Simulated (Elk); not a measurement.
AlN:

```
CELL_PARAMETERS angstrom
0.00000 2.03452 2.03452
2.03452 0.00000 2.03452
2.03452 2.03452 0.00000
ATOMIC_POSITIONS crystal
Al 0.50000 0.50000 0.50000
N 0.00000 0.00000 0.00000
```

Measurements of this composition are mostly on another form, of space group No. 186.

Base run:

```yaml
Program: Elk 11.2.3 (patched build)
Functional: TB-mBJ
Potentials_or_basis: APW+lo
rgkmax: 8
k_mesh: 11 × 11 × 11
Occupations: fermi-dirac, width 0.05 eV
Spin: no spin polarisation
```

Its results: band gap on the k mesh 6.11 eV, indirect (least direct gap 6.62 eV).

Q: The run is repeated on the same cell with these changes: functional from TB-mBJ to PBEsol. What comes out?

A: Band gap on the k mesh 4.52 eV, indirect (least direct gap 5.40 eV).

Caveats: the mesh misses the band edges, which the band path finds closer together; some core charge leaks from the spheres; this is a model potential without an energy functional, so only levels have meaning (some runs).

Wall time of the runs with 2 atoms in the input: PBEsol band structure, 12 s; TB-mBJ band structure, 49 s. They ran on 2 threads of Arm Neoverse V2. Launch command: `OMP_NUM_THREADS=2 elk`. This isn't a like-for-like benchmark. The hosts were shared with other jobs, which can slow a run.
